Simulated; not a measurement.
LaGe3Rh: relaxation of cell and atoms with BLYP

The system is LaGe3Rh.

```
CELL_PARAMETERS angstrom
-2.21609 2.21609 5.05065
2.21609 -2.21609 5.05065
2.21609 2.21609 -5.05065
ATOMIC_POSITIONS crystal
La 0.57868 0.57868 0.00000
Rh 0.23888 0.23888 0.00000
Ge 0.00038 0.00038 0.00000
Ge 0.84193 0.34193 0.50000
Ge 0.34193 0.84193 0.50000
```

The cell is a database's computed one.

- Program: an electronic-structure code
- Task: relaxation of cell and atoms
- Functional: BLYP
- Potentials or basis: built-in PAW
- Cutoff: 420 eV (not typed: the program's choice for these potentials)
- k mesh: 7 × 7 × 7
- Occupations: fermi-dirac, width 0.05 eV
- Spin: no spin polarisation

The relaxed volume is 21.56 Å³/atom, the relaxed cell is a = 6.096 Å, b = 6.096 Å, c = 6.096 Å, α = 136.02°, β = 136.02°, γ = 63.95° and the space group after relaxing (to 0.05 Å) is I4mm (No. 107). The energy gained by relaxing is 40.0 meV/atom and the ionic steps are 7. The pressure after relaxing is 0.0 GPa and the band gap on the k mesh is none (metal or under the smearing width).

The path:
| step | energy change (eV) | largest force (eV/Å) | volume (Å³) |
| --- | --- | --- | --- |
| 1 | 0.0000 | 0.1856 | 99.22 |
| 2 | -0.1749 | 0.1283 | 110.68 |
| 3 | -0.1970 | 0.0327 | 108.13 |
| 4 | -0.1977 | 0.0055 | 107.71 |
| 5 | -0.1999 | 0.0062 | 107.71 |
| 6 | -0.1999 | 0.0011 | 107.78 |
| 7 | -0.1999 | 0.0011 | 107.78 |

Final structure:
```
La Rh Ge
1.0
    -2.28261    2.28261    5.17145
     2.28261   -2.28261    5.17145
     2.28261    2.28261   -5.17145
La Rh Ge
1 1 3
Direct
  0.57717 0.57717 0.00000
  0.24008 0.24008 0.00000
  0.00256 0.00256 0.00000
  0.84099 0.34099 0.50000
  0.34099 0.84099 0.50000
```

Levels at points of the mesh, in eV from the Fermi level:
| k point | band 33 | band 34 | band 35 | band 36 | band 37 | band 38 |
| --- | --- | --- | --- | --- | --- | --- |
| (0.00, 0.00, 0.00) | -1.27 | -1.27 | 0.10 | 0.10 | 0.78 | 1.30 |

Run time: 81 s on 2 threads of Arm Neoverse V2, with other jobs on the host, peak memory 0.52 GiB.

Caveat: the plane-wave basis is chosen anew once the cell has moved, so the energies of steps on either side of that aren't comparable; the PAW data sets come from PBE, with cores solved anew for the run's functional, which leaves a small shift of forces and pressure. The run has no spin-orbit coupling, so splittings on La are missing.
